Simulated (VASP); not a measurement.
Crystal: MnO.

```
CELL_PARAMETERS angstrom
0.00000 2.22200 2.22200
2.22200 0.00000 2.22200
2.22200 2.22200 0.00000
ATOMIC_POSITIONS crystal
Mn 0.00000 0.00000 0.00000
O 0.50000 0.50000 0.50000
```

Base run:

```yaml
Program: VASP 6.6.1
Functional: LDA
Potentials_or_basis: VASP PAW LDA potentials, release 64 (Mn_pv, O)
Cutoff: 520 eV
k_mesh: 7 × 7 × 7
Occupations: gaussian, width 0.05 eV
Spin: collinear spin, ferromagnetic start
Starting_moments: "[4.0, 0.0] μB"
Hubbard_terms: Mn d U = 5 eV
```

Its results: pressure -4.4 GPa; site moments Mn +4.62; O +0.15 μB.

Question: The run is repeated on the same cell with these changes: fixed moment from none to 1 μB. What comes out?

Answer: Pressure -39.1 GPa; site moments Mn +1.01; O +0.00 μB.

Caveats: a cell with one magnetic atom can't hold antiferromagnetic order, which such compounds often take; the moment is held away from its start (some runs); the pressure on the cell as given is tens of GPa (some runs); the total moment is fixed, so each spin has its own Fermi level (some runs).

Run times: of two timed runs behind this (LDA+U single point; inputs of 2 atoms), the shorter needed 7.4 s of wall time and the longer 8.3 s, on one MPI rank of Intel Xeon Platinum 8559C (Emerald Rapids). Launch command: `mpirun -np 1 vasp_std > vasp.out`. The hosts were shared with other jobs, which can slow a run.
